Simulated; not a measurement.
**Li₃Sb: pressure and gap against volume**

A database entry relaxed whole under r2SCAN (Fm-3m):

```xyz
4
Lattice="0.0000 3.2725 3.2725 3.2725 0.0000 3.2725 3.2725 3.2725 0.0000" Properties=species:S:1:pos:R:3 pbc="T T T"
Li    1.6362    1.6362    1.6362
Li    4.9087    4.9087    4.9087
Li    3.2725    3.2725    3.2725
Sb    0.0000    0.0000    0.0000
```

The cell was scaled uniformly, its shape held, and the atoms relaxed at each volume with plane-wave PAW DFT (r2SCAN, 500 eV, 8×8×8 Γ-centred mesh, fermi-dirac occupations of width 0.020 eV; no spin, no spin-orbit coupling). One row is withheld.

| volume (Å³/atom) | energy over the lowest (meV/atom) | pressure (GPa) | gap over mesh and path (eV) |
| --- | --- | --- | --- |
| 16.471 | 7.3 | 2.34 | 1.13 |
| 16.821 | 3.1 | 1.48 | 1.12 |
| 17.172 | 0.8 | 0.70 | 1.11 |
| 17.522 | 0.0 | 0.00 | 1.10 |
| 17.873 | ? | ? | ? |
| 18.223 | 2.8 | -1.23 | 1.09 |
| 18.574 | 6.0 | -1.75 | 1.08 |

Fit the pressures of the other rows to the third-order Birch-Murnaghan form.

With f = [(V₀/V)^(2/3) − 1]/2 and P = 3B₀f(1 + 2f)^(5/2)[1 + 3(B₀′ − 4)f/2], least squares gives V₀ = 17.52 Å³ an atom, B₀ = 33.6 GPa and B₀′ = 3.8; the rows miss the fit by less than 0.01 GPa. The slope of the energies differs from these pressures by less than 0.05 GPa.

How does the gap move with volume?

A parabola in ln(V/V₀) through the other rows has the slope dE_g/d ln V = -0.4 eV at V₀, so by B₀ the gap moves by +13 meV a GPa: it widens under pressure.

What does the withheld row hold?

The fit gives -0.64 GPa at 17.873 Å³; the run gave -0.64 GPa and 0.7 meV an atom. Its gap is 1.09 eV, against 1.09 eV from the parabola.

Caveats: the shape of the cell was held; 0 K, fixed nuclei; the symmetry was kept, and this need not be the phase that is stable at 0 K; one mesh for all volumes; r2SCAN gaps lie as a rule under measured ones; the slope of the gap can be off by tens of per cent, more where shallow d levels or spin-orbit coupling act on the edges; no spin-orbit coupling, which narrows gaps of heavier elements; pressure is positive in compression.

Run times: 8 timed runs behind this (inputs of 4 atoms) took 8.3 to 12 s of wall time each (median 8.5 s), on 2 threads of Arm Neoverse V1. Launch command: `dft run input.yaml --threads 2 --pin off --max-ram 5632MiB --backend cpu --events-out ev --progress --plain --runs-dir out`. The hosts were shared, and the program was a development build.
